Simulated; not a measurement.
# Calculated coordination and ²H quadrupole coupling for Ca4H12Rh3

Cell: a Materials Project structure (computed, not necessarily an observed phase).

Space group Im-3m (No. 229); a = 7.2705 Å.

```
site  Wyckoff  site symmetry       x       y       z
  Ca       8c           .-3m  0.2500  0.2500  0.7500
  H5      12e           4m.m  0.0000  0.0000  0.7328
 H11      12d          -4m.2  0.0000  0.5000  0.2500
  Rh       6b         4/mm.m  0.5000  0.0000  0.0000
```

One atom of each set is listed; the run and its k-mesh use a cell of 19 atoms with edges of 6.30, 6.30, 6.30 Å.

Level of theory: DFT, PBE, plane waves and PAW, scalar-relativistic, 420 eV cutoff, Γ-centred 7×7×7 k-points, Fermi–Dirac smearing 0.05 eV.

Q(²H) = 2.858 mb.

Q: Order the H environments from the weakest to the strongest quadrupole coupling.
A. H5: 1 Rh at 1.69 Å; also 4 Ca at 2.57 Å
B. H11: 2 Rh at 1.82 Å, angle 180°; also 4 Ca at 2.57 Å

A: B (0.045 MHz, η = 0.00), A (0.052 MHz, η = 0.00).

An axis of threefold or higher order runs through H11 and H5, so V_zz lies along it and η is zero.

The run finds no gap above 0.1 eV (a metal, or nearly one), so the gradients can move by 10 % or more with the k-mesh. Without spin–orbit coupling (the program notes it for Rh) the gradients can shift by some per cent, and by up to a factor of two, as the program warns.

The run behind this (19 atoms in its input) took 24 s of wall time on one thread of Arm Neoverse V1. Launch command: `dft run input.yaml --threads 1 --pin off --max-ram 2560MiB --backend cpu --events-out ev --progress --plain --runs-dir out`. The host was shared, so the time is rough. The program was a development build.
